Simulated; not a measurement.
SnF4 (started from an entry of an open crystallographic database) at its r2SCAN+rVV10 geometry, run in a plane-wave code at 4 levels of theory. No magnetic order and no zero-point or thermal motion.

The PBE+SOC input:
```yaml
crystal:
  lattice:
    - [-2.0311349784, 2.0311349784, 3.835153057]
    - [2.0311349784, -2.0311349784, 3.835153057]
    - [2.0311349784, 2.0311349784, -3.835153057]
  atoms:
    - { symbol: Sn, position: [0.0, 0.0, 0.0] }
    - { symbol: F, position: [0.2462467604, 0.2462467604, 0.0] }
    - { symbol: F, position: [0.7537532396, 0.7537532396, 0.0] }
    - { symbol: F, position: [0.5, 0.0, 0.5] }
    - { symbol: F, position: [0.0, 0.5, 0.5] }
kpoints:
  mp_grid: { grid: [8, 8, 8] }
  band_path:
    path:
      - [0.0, 0.0, 0.0]
      - [0.0, 0.0, 0.5]
      - [0.25, 0.25, 0.25]
      - [0.0, 0.5, 0.0]
      - [0.5, 0.5, -0.5]
      - [0.3201216582, 0.6798783418, -0.3201216582]
      - [-0.3201216582, 0.3201216582, 0.3201216582]
      - [-0.1402433164, 0.1402433164, 0.5]
      - [0.5, 0.5, -0.1402433164]
    npoints: 1
hamiltonian:
  xc: pbe
scf:
  occupations: { method: fixed }
  n_extra_bands: 10
magnetization:
  noncollinear: true
  spin_orbit: true
output:
  forces: true
  stress: true
  eigenvalues: true
```

Main results, then, where recorded, the levels near the gap in eV from the Fermi energy (columns number the bands from 0), one row a point of the path (Γ, X, P, N, M, S, S₀, R, G):
```
Crystal: 5 atoms, lattice volume = 63.288 Å³
Symmetry: 16 space group operations + 16 with time reversal
Magnetic group: BNS 139.532 (UNI 1192)
```
```
Basis set: ecut = 420 eV, 1233 PW (Γ)
k-points: 59 of 512
SCF converged after 8 iterations
Free energy (F): -9260.328436 eV
Fermi energy:    2.998410 eV
--- Forces (eV/Å), atoms counted from 1 ---
  atom   1  Sn      0.00000      0.00000      0.00000
  atom   2  F       0.00000      0.00000      0.35764
  atom   3  F       0.00000      0.00000    -0.35764
  atom   4  F       0.00000      0.00000      0.00000
  atom   5  F       0.00000      0.00000      0.00000
--- Stress (GPa, compression-positive) ---
        7.576821       0.000000       0.000000
        0.000000       7.576821       0.000000
        0.000000       0.000000       8.033782
  P = ⅓ Tr σ = 7.7291 GPa (77.291 kbar)
```
```tsv
band_36	band_37	band_38	band_39	band_40	band_41	band_42	band_43	band_44	band_45	band_46	band_47
-1.101	-1.101	-0.221	-0.221	-0.177	-0.177	3.473	3.473	12.088	12.088	12.568	12.568
-0.504	-0.504	-0.240	-0.240	0.000	0.000	7.905	7.905	8.785	8.785	9.623	9.623
-0.981	-0.981	-0.097	-0.097	-0.087	-0.087	7.912	7.912	8.940	8.940	9.473	9.473
-0.711	-0.711	-0.572	-0.572	-0.470	-0.470	6.153	6.153	9.561	9.561	11.996	11.996
-0.937	-0.937	-0.165	-0.165	-0.118	-0.118	4.691	4.691	10.688	10.688	13.117	13.117
-0.762	-0.762	-0.468	-0.468	-0.193	-0.193	5.839	5.839	10.274	10.274	11.315	11.315
-0.762	-0.762	-0.468	-0.468	-0.193	-0.193	5.839	5.839	10.274	10.274	11.315	11.315
-0.485	-0.485	-0.378	-0.378	-0.026	-0.026	6.817	6.817	9.840	9.840	10.322	10.322
-0.485	-0.485	-0.378	-0.378	-0.026	-0.026	6.817	6.817	9.840	9.840	10.322	10.322
```

PBE+SOC gives an indirect gap of 3.47 eV, from X to Γ; the least direct gap is 3.65 eV at Γ.

Q: Another run on the same cell gave
```
Basis set: ecut = 420 eV, 1233 PW (Γ)
k-points: 30 of 216
hybrid outer 1: dexx = +9.083e-2 eV, tail = 5.02e-4 eV
hybrid outer 2: dexx = +8.541e-6 eV, tail = 3.02e-7 eV, Δε = 1.30e-2 eV, ΔF = 5.49e-2 eV/Å
hybrid outer 3: dexx = +1.705e-8 eV, tail = 8.48e-9 eV, Δε = 3.11e-4 eV, ΔF = 5.89e-4 eV/Å
hybrid SCF converged: 3 outer / 14 inner (+2 warm-up)
Free energy (F): -9263.442150 eV
Fermi energy:    -0.455477 eV
--- Forces (eV/Å), atoms counted from 1 ---
  atom   1  Sn      0.00000      0.00000      0.00000
  atom   2  F       0.00000      0.00000    -0.61712
  atom   3  F       0.00000      0.00000      0.61712
  atom   4  F       0.00000      0.00000      0.00000
  atom   5  F       0.00000      0.00000      0.00000
--- Stress (GPa, compression-positive) ---
       -0.976708       0.000000       0.000000
        0.000000      -0.976708       0.000000
        0.000000       0.000000      -3.094299
  P = ⅓ Tr σ = -1.6826 GPa (-16.826 kbar)
```
```tsv
band_18	band_19	band_20	band_21	band_22	band_23
-0.962	-0.185	-0.185	8.268	17.110	18.354
-0.424	-0.244	0.000	13.418	13.965	14.684
-0.610	-0.096	-0.096	13.437	14.324	14.324
-0.768	-0.620	-0.513	11.358	14.684	17.430
-1.033	-0.151	-0.151	9.672	15.789	18.125
-0.813	-0.501	-0.218	11.013	15.488	16.508
-0.813	-0.501	-0.218	11.013	15.488	16.508
-0.548	-0.344	-0.028	12.104	15.263	15.400
-0.548	-0.344	-0.028	12.104	15.263	15.400
```
Which level of theory and mesh gave it?

A: It is DDH-PBE0, judged by the exchange loop and the size of the gap (a near hybrid could fit too), on 6×6×6; the blocks that differ from the first input, but for the band path:
```yaml
crystal:
  host: atoms
kpoints:
  mp_grid: { grid: [6, 6, 6] }
hamiltonian:
  xc:
    exchange: pbe
    correlation: pbe
    exx: { coeff: inverse_dielectric }
scf:
  occupations: { method: fixed }
  n_extra_bands: 5
```
(magnetization left out)
With DDH-PBE0 the valence top lies at X and the conduction bottom at Γ, 8.27 eV higher; the smallest vertical gap, at Γ, is 8.45 eV. With the atoms held, the mean pressure is -1.7 GPa (compression positive). The stress of a hybrid is loosely converged here.

PBE0. Against the first input these blocks differ (the band path and keys that only write files left aside):
```yaml
kpoints:
  mp_grid: { grid: [6, 6, 6] }
hamiltonian:
  xc: pbe0
scf:
  occupations: { method: fixed }
  n_extra_bands: 5
```
(magnetization left out)

```
Basis set: ecut = 420 eV, 1233 PW (Γ)
k-points: 30 of 216
Exchange kernel: α = 0.2500, full range, Wigner–Seitz truncation, v(0) = 19776.4192 eV·Å³, q-mesh 6×6×6
hybrid outer 1: dexx = +2.405e-2 eV, tail = 8.14e-5 eV
hybrid outer 2: dexx = +8.564e-7 eV, tail = 1.92e-8 eV, Δε = 6.27e-3 eV, ΔF = 2.60e-2 eV/Å
hybrid outer 3: dexx = +4.160e-10 eV, tail = 5.97e-10 eV, Δε = 6.48e-5 eV, ΔF = 1.27e-6 eV/Å
hybrid SCF converged: 3 outer / 14 inner (+2 warm-up)
Free energy (F): -9261.388916 eV
Fermi energy:    0.845029 eV
--- Forces (eV/Å), atoms counted from 1 ---
  atom   1  Sn      0.00000      0.00000      0.00000
  atom   2  F       0.00000      0.00000    -0.27691
  atom   3  F       0.00000      0.00000      0.27691
  atom   4  F       0.00000      0.00000      0.00000
  atom   5  F       0.00000      0.00000      0.00000
--- Stress (GPa, compression-positive) ---
        2.049107       0.000000       0.000000
        0.000000       2.049107       0.000000
        0.000000       0.000000       0.825836
  P = ⅓ Tr σ = 1.6414 GPa (16.414 kbar)
```
```tsv
band_18	band_19	band_20	band_21	band_22	band_23
-1.012	-0.189	-0.189	6.432	15.224	16.291
-0.553	-0.243	0.000	11.341	12.057	12.754
-0.779	-0.094	-0.094	11.355	12.406	12.406
-0.757	-0.602	-0.500	9.387	12.771	15.428
-1.005	-0.148	-0.148	7.773	13.884	16.288
-0.796	-0.489	-0.209	9.051	13.549	14.565
-0.796	-0.489	-0.209	9.051	13.549	14.565
-0.526	-0.365	-0.027	10.110	13.289	13.448
-0.526	-0.365	-0.027	10.110	13.289	13.448
```

PBE0 gives an indirect gap of 6.43 eV, from X to Γ; the least direct gap is 6.62 eV at Γ. The mean pressure at these positions is +1.6 GPa, compression counted positive. The stress of a hybrid is loosely converged here.

Q: Another run on the same cell gave
```
Basis set: ecut = 420 eV, 1233 PW (Γ)
k-points: 30 of 216
hybrid outer 1: dexx = +1.108e0 eV, tail = 1.48e-2 eV
hybrid outer 2: dexx = +6.675e-4 eV, tail = 5.04e-5 eV, Δε = 8.76e-2 eV, ΔF = 3.75e-1 eV/Å
hybrid outer 3: dexx = +8.350e-6 eV, tail = 5.40e-7 eV, Δε = 5.01e-3 eV, ΔF = 1.64e-2 eV/Å
hybrid outer 4: dexx = +6.926e-8 eV, tail = 6.75e-9 eV, Δε = 4.50e-4 eV, ΔF = 2.94e-3 eV/Å
hybrid outer 5: dexx = +8.203e-10 eV, tail = 2.66e-10 eV, Δε = 6.24e-5 eV, ΔF = 8.17e-5 eV/Å
hybrid SCF converged: 5 outer / 27 inner (+3 warm-up)
Free energy (F): -9165.078351 eV
Fermi energy:    -4.443963 eV
--- Forces (eV/Å), atoms counted from 1 ---
  atom   1  Sn      0.00000      0.00000      0.00000
  atom   2  F       0.00000      0.00000    -0.90198
  atom   3  F       0.00000      0.00000      0.90198
  atom   4  F       0.00000      0.00000      0.00000
  atom   5  F       0.00000      0.00000      0.00000
--- Stress (GPa, compression-positive) ---
       -2.094165       0.000000       0.000000
        0.000000      -2.094165       0.000000
        0.000000       0.000000      -4.554082
  P = ⅓ Tr σ = -2.9141 GPa (-29.141 kbar)
```
```tsv
band_18	band_19	band_20	band_21	band_22	band_23
-0.883	-0.272	-0.272	16.088	24.745	26.804
-0.338	-0.098	0.000	21.964	21.978	22.759
-0.196	-0.196	-0.162	22.023	22.359	22.359
-0.779	-0.677	-0.379	19.602	22.602	25.651
-1.230	-0.262	-0.262	17.749	23.515	25.473
-0.642	-0.564	-0.347	19.259	23.456	24.408
-0.642	-0.564	-0.347	19.259	23.456	24.408
-0.610	-0.168	-0.128	20.421	23.424	23.519
-0.610	-0.168	-0.128	20.421	23.424	23.519
```
Which level of theory and mesh gave it?

A: It is Hartree-Fock, judged by the exchange loop and the size of the gap (a near hybrid could fit too), on 6×6×6; the blocks that differ from the first input, but for the band path:
```yaml
kpoints:
  mp_grid: { grid: [6, 6, 6] }
hamiltonian:
  xc: hf
scf:
  occupations: { method: fixed }
  n_extra_bands: 5
```
(magnetization left out)
Hartree-Fock gives an indirect gap of 16.09 eV, from X to Γ; the least direct gap is 16.36 eV at Γ. With the atoms held, the mean pressure is -2.9 GPa (compression positive). The stress of a hybrid is loosely converged here.

The hybrids run on coarser meshes, which limits their stresses and small splittings of levels.

Totals of different functionals, or with and without spin-orbit coupling, can't be compared.

Only the levels marked +SOC include spin-orbit coupling.

Cost: 8 timed runs behind this (inputs of 5 atoms) took 3.4 s to 2.6 min of wall time each (median 57 s), on 2 threads of AMD EPYC 7R13 (Zen 3), plus one NVIDIA H100 GPU for 4 of the runs. For example: PBE band structure, 3.4 s on 2 threads; r2SCAN+rVV10 relaxation, 59 s on 2 threads; PBE0 single point, 2.1 min on one NVIDIA H100 GPU, with 2 threads. This isn't a like-for-like benchmark. The machines were shared, so the times are rough. The program was a development build.
